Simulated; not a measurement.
This script for cell relaxations under several functionals of HgS, space group Fm-3m with the program, Python API holds a mistake.

Script `lattice.py`:
```python
# -*- coding: utf-8 -*-
"""Relaxed cell of HgS under several functionals."""

import dft
import numpy as np
from pymatgen.core import Lattice, Structure
from pymatgen.io.ase import AseAtomsAdaptor

def edges_and_angles(cell):
    cell = np.asarray(cell)
    a, b, c = np.linalg.norm(cell, axis=1)
    cosines = cell[1] @ cell[2] / (b * c), cell[0] @ cell[2] / (a * c), cell[0] @ cell[1] / (a * b)
    return (a, b, c, *np.degrees(np.arccos(cosines)))

pmg_structure = Structure(
    Lattice([[0.0, 2.790765, 2.790765], [2.790765, 0.0, 2.790765], [2.790765, 2.790765, 0.0]]),
    ["Hg", "S"],
    [
        [0.0, 0.0, 0.0],
        [0.5, 0.5, 0.5],
    ],
)
structure = dft.Crystal.from_ase(AseAtomsAdaptor.get_atoms(pmg_structure))

model = (
    structure.calculation()
    .basis(34 * dft.Ry)
    .kpoints(6, 6, 6)
    .occupations(dft.OccupationsMethod.FIXED)  # whole-number filling, right only where there is a gap
    .relax(cell=True)
)

levels = [("pbesol", "d3bj"), ("lda", "none"), ("blyp", "d3bj")]
print("level            a       b       c    alpha   beta  gamma  V/atom  steps")
for name, dispersion in levels:
    seen = []
    run = model.functional(name, dispersion=dispersion).session().plan()
    res = run.execute(on_event=lambda e: seen.append(e) if e["event"] == "relax_step" else None)
    cell = res.lattice.cell_ang
    label = name if dispersion == "none" else f"{name}+{dispersion}"
    print("{:13s} {:7.4f} {:7.4f} {:7.4f} {:6.2f} {:6.2f} {:6.2f}".format(label, *edges_and_angles(cell)), f"{abs(np.linalg.det(cell)) / len(res.lattice.sites):7.3f} {len(seen):5d}")
```

Running `python lattice.py` prints:
```text
level            a       b       c    alpha   beta  gamma  V/atom  steps
RunWarning: iter 1: σ=0 fill of 13 bands saw a band overlap (occupied 10.3712 eV > unoccupied 8.4327 eV) — on an unconverged iterate often a transient of an unconverged empty band; one that stands at the close is told there (band_overlap_at_count); if the run [...]
RunWarning: the bands overlap at the fill by count (13 filled at each k-point of a channel): the highest filled level, 12.201854 eV at k-index 3, stands 2.1188 eV over the lowest empty one, 10.083005 eV at k-index 12, so that a fill of the lowest levels lies [...]
pbesol+d3bj    3.8234  3.8234  3.8234  60.00  60.00  60.00  19.760     6
lda            3.8287  3.8287  3.8287  60.00  60.00  60.00  19.844     6
blyp+d3bj      3.9278  3.9278  3.9278  60.00  60.00  60.00  21.424     4
```
(Warnings from the package without file and line, shortened, repeats left out.)

The script ran to its end, but the result can't be trusted. Why?

The fault: fixed occupations, though the bands overlap at this level of theory. The change:

```diff
--- before
+++ after
@@ -28,3 +28,3 @@
     .kpoints(6, 6, 6)
-    .occupations(dft.OccupationsMethod.FIXED)  # whole-number filling, right only where there is a gap
+    .occupations("fermi_dirac", width=0.1)  # smearing steadies the SCF of a metal
     .relax(cell=True)
```

The mended script runs so:

```console
$ python lattice.py
level            a       b       c    alpha   beta  gamma  V/atom  steps
pbesol+d3bj    3.8135  3.8135  3.8135  60.00  60.00  60.00  19.608     5
lda            3.8176  3.8176  3.8176  60.00  60.00  60.00  19.671     6
blyp+d3bj      3.9222  3.9222  3.9222  60.00  60.00  60.00  21.333     4
```

Reading the output:
- Forces vanish by symmetry, so the ions can't move, and the end may be a saddle.
- BLYP and dispersion corrections can be off by several per cent in the lattices of metals, and by several GPa in the pressure at a fixed cell.
- For a metal this k-point mesh is coarse: on a finer one energies can move by several to tens of meV an atom and pressures by half a GPa or more, differences at one mesh by less.
- Edges and angles are those of the cell as typed, here a primitive one, not of the conventional cell.
- Spin-orbit coupling, which matters for elements this heavy, is left out.
- This cell is a computed structure, which may not be the phase found in nature.
- Run time: 13 s on 1 thread of AMD EPYC 7R43 64-Core Processor (Zen 3) (shared host), peak memory 0.48 GiB.

(A comment or docstring line of the script was reworded after the run, the code is as it ran; lines on the test bed's own set-up are left out of the output.)
